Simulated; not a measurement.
HfPt:

```
Pt Hf
1.0
     3.23000    0.00000    0.00000
     0.00000    3.23000    0.00000
     0.00000    0.00000    3.23000
Pt Hf
1 1
Direct
  0.50000 0.50000 0.50000
  0.00000 0.00000 0.00000
```

| Quantity | Value |
| --- | --- |
| Program | unnamed code |
| Task | single point |
| Functional | PBE |
| Potentials or basis | built-in PAW |
| Cutoff | 420 eV (not typed: the program's choice for these potentials) |
| k mesh | 8 × 8 × 8 |
| Occupations | fermi-dirac, width 0.05 eV |
| Spin | no spin polarisation |

On this cell: pressure 21.3 GPa; largest force zero by symmetry; band gap on the k mesh none (metal or under the smearing width).

The same run follows on a disturbed copy (atoms moved at random, drawn with an rms of 0.05 Å):

```
CELL_PARAMETERS angstrom
3.23000 0.00000 0.00000
0.00000 3.23000 0.00000
0.00000 0.00000 3.23000
ATOMIC_POSITIONS crystal
Pt 0.51942 0.50467 0.49594
Hf 0.98544 0.99945 0.99670
```

**Question.** What changes?

**Answer.** The energy (extrapolated to zero smearing) moves by +20.2 meV/atom; pressure 22.2 GPa; largest force 0.732 eV/Å; band gap on the k mesh none (metal or under the smearing width).

Forces on the atoms (eV/Å):
```
Pt  -0.723 -0.113  0.016
Hf   0.723  0.113 -0.016
```

Stress tensor (GPa, compression positive):
```
21.77  0.15 -0.02
 0.15 22.47  0.00
-0.02  0.00 22.49
```

Caveats: so large a pressure means that the cell lies far from this level's equilibrium, or that cutoff or potentials fall short (some runs).

Cost: of two timed runs behind this (PBE single point; inputs of 2 atoms), the shorter took 0.91 s of wall time and the longer 13 s, on 2 threads of Arm Neoverse V2. Launch command: `dft run input.yaml --threads 2 --pin off --max-ram 5120MiB --backend cpu --events-out ev --progress --plain --runs-dir out`. The hosts were shared, and the program was a development build.
